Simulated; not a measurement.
# A run on PH6NO4

```yaml
crystal:
  lattice:
    - [-3.693642, 3.693642, 3.974236]
    - [3.693642, -3.693642, 3.974236]
    - [3.693642, 3.693642, -3.974236]
  atoms:
    - { symbol: H, position: [0.593416, 0.459343, 0.90488] }
    - { symbol: H, position: [0.554463, 0.688536, 0.09512] }
    - { symbol: H, position: [0.438536, 0.804463, 0.59512] }
    - { symbol: H, position: [0.311464, 0.406584, 0.865927] }
    - { symbol: H, position: [0.540657, 0.445537, 0.134073] }
    - { symbol: H, position: [0.195537, 0.790657, 0.634073] }
    - { symbol: H, position: [0.729748, 0.625, 0.604748] }
    - { symbol: H, position: [0.209343, 0.843416, 0.40488] }
    - { symbol: H, position: [0.020252, 0.125, 0.395252] }
    - { symbol: H, position: [0.875, 0.270252, 0.895252] }
    - { symbol: H, position: [0.375, 0.979748, 0.104748] }
    - { symbol: H, position: [0.156584, 0.561464, 0.365927] }
    - { symbol: P, position: [0.75, 0.25, 0.5] }
    - { symbol: P, position: [0.0, 0.0, 0.0] }
    - { symbol: "N", position: [0.5, 0.5, 0.0] }
    - { symbol: "N", position: [0.25, 0.75, 0.5] }
    - { symbol: O, position: [0.553042, 0.989503, 0.261191] }
    - { symbol: O, position: [0.739503, 0.803042, 0.761191] }
    - { symbol: O, position: [0.041851, 0.978312, 0.238809] }
    - { symbol: O, position: [0.728312, 0.291851, 0.738809] }
    - { symbol: O, position: [0.010497, 0.271688, 0.563539] }
    - { symbol: O, position: [0.708149, 0.446958, 0.436461] }
    - { symbol: O, position: [0.196958, 0.958149, 0.936461] }
    - { symbol: O, position: [0.021688, 0.260497, 0.063539] }
kpoints:
  mp_grid: { grid: [5, 5, 5] }
scf:
  occupations: { method: fermi_dirac, width: 0.02 }
  max_iter: 2
hamiltonian:
  xc: pbe
  pseudopotentials: { kind: paw }
output:
  forces: true
  stress: true
  populations: true
  efg:
    quadrupole_moments_barn: { H: 0.00285783, "N": 0.02044, O: -0.02558 }
    contact_densities: true
```

```sh
dft run input.yaml --threads 1 --pin off --max-ram 2560MiB --backend cpu --events-out ev --progress --plain --runs-dir out
```

Q: What happens when this input is run?

A: No converged result was reached. The input holds a cap of too few SCF iterations. The program says:

```
Error: did not converge after 2 iterations: dr2 = 2.93e-3 (threshold 1.00e-7), under the density mixer `msr1`, which `scf.mixing.algorithm: auto` chose by the deck's other keys (type `scf.mixing.algorithm: msr1` to keep it); raise `scf.max_iter`, which need not help a stalled SCF, or adjust the mixing (`scf.mixing`) or, under a smearing, its width (`scf.occupations.width`, in either direction: another width is another result) …
```

```
SCF iter   1: F=—  HF=-7018.353933 eV  |F-HF|=—  |Δ(HF+E_count)|=         —  Δρ=3.02e-3  dr2=1.79e-2  ethr=1.77e-3  ⟨swp⟩=12.1  Hψ=14287  notcnv=0
preconditioner: auto → Resta (q_TF=auto, 2.310 Å⁻¹)  ε∞=2.6  [insulator: Δε(μ)=5.454 eV  Ē_g=17.700 eV  σ=0.020 eV  W_gap=1.00  n_scr=42 (ndim 8)  ℏωp=22.6 eV  f_vac=0.178  D(μ)=0.00/eV (n_scr^D=0)  ε∞_Penn≈2.6]
SCF iter   2: F=—  HF=-7018.348755 eV  |F-HF|=—  |Δ(HF+E_count)|=   5.18e-3  Δρ=1.50e-3  dr2=2.93e-3  ethr=2.24e-5  ⟨swp⟩=8.4  Hψ=7554  notcnv=0
```

Against a sound input the change was `scf.max_iter`: not typed → 2.

With the sound settings the run converges and gives V_zz (10²¹ V/m²) H1 2.66 (η 0.03), H7 0.54 (η 0.24), P 0.63 (η 0.00), N -0.16 (η 0.00), O 9.43 (η 0.58); a site carries the number of its first atom in the input. The lattice is static: at room temperature ammonium may turn and average the couplings of its hydrogen.

Of two timed runs behind this (inputs of 24 atoms; 1 unconverged or failed), the shorter lasted 21 s of wall time and the longer 28 s, on one thread of Arm Neoverse V2. The hosts were shared with other jobs. The program was a development build.
